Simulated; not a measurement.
**NbAl3 under changes of volume**

One of the cells (15.774 Å³/atom); the others are scaled copies at fixed shape and fractional positions:

```xyz
4
Lattice="-1.9170 1.9170 4.2925 1.9170 -1.9170 4.2925 1.9170 1.9170 -4.2925" Properties=species:S:1:pos:R:3 pbc="T T T"
Nb    0.0000    0.0000    0.0000
Al    1.9170    0.0000    2.1462
Al    0.0000    1.9170    2.1462
Al    0.0000    0.0000    4.2925
```

The cell comes from a database or a generator and needn't be the stable form of this composition.

```yaml
Program: an electronic-structure code
Functional: r2SCAN
Potentials_or_basis: built-in PAW
Cutoff: "500 eV (not typed: the program's choice for these potentials)"
k_mesh: 10 × 10 × 10
Occupations: fermi-dirac, width 0.05 eV
Spin: no spin polarisation
```

```csv
volume (Å³/atom),energy over the lowest point (meV/atom),pressure (GPa)
14.828,25.96,9.4
15.143,?,?
15.459,2.53,2.7
15.774,0.00,-0.1
16.089,2.82,-2.7
16.405,10.49,-5.0
16.720,22.53,-7.1
```

Task: What does the run at 15.143 Å³/atom give?

Result: Energy over the lowest point 10.97 meV/atom; pressure 5.9 GPa.

Worked out: A Birch-Murnaghan fit of order 3 (a polynomial in V^(-2/3)) to the other rows has its minimum at 15.76 Å³/atom with B0 = V·E''(V) = 136 GPa and B' = 4.0 at fixed shape and positions, which overstates the stiffness. It gives 10.99 meV/atom at 15.143 Å³/atom, against the run's 10.97, and -dE/dV = 5.9 GPa, against 5.9.

Energies are extrapolated to zero smearing.

Caveats: the PAW data sets come from PBE, with cores solved anew for the run's functional, which leaves a small shift of forces and pressure.

Time and hardware: 7 timed runs behind this (r2SCAN single point; inputs of 4 atoms) took 13 to 18 s of wall time each (median 16 s), on one thread of Intel Xeon at 2.3 GHz. Launch command: `dft run input.yaml --threads 1 --pin off --max-ram 3584MiB --backend cpu --events-out ev --progress --plain --runs-dir out`. The hosts were shared, and the program was a development build.
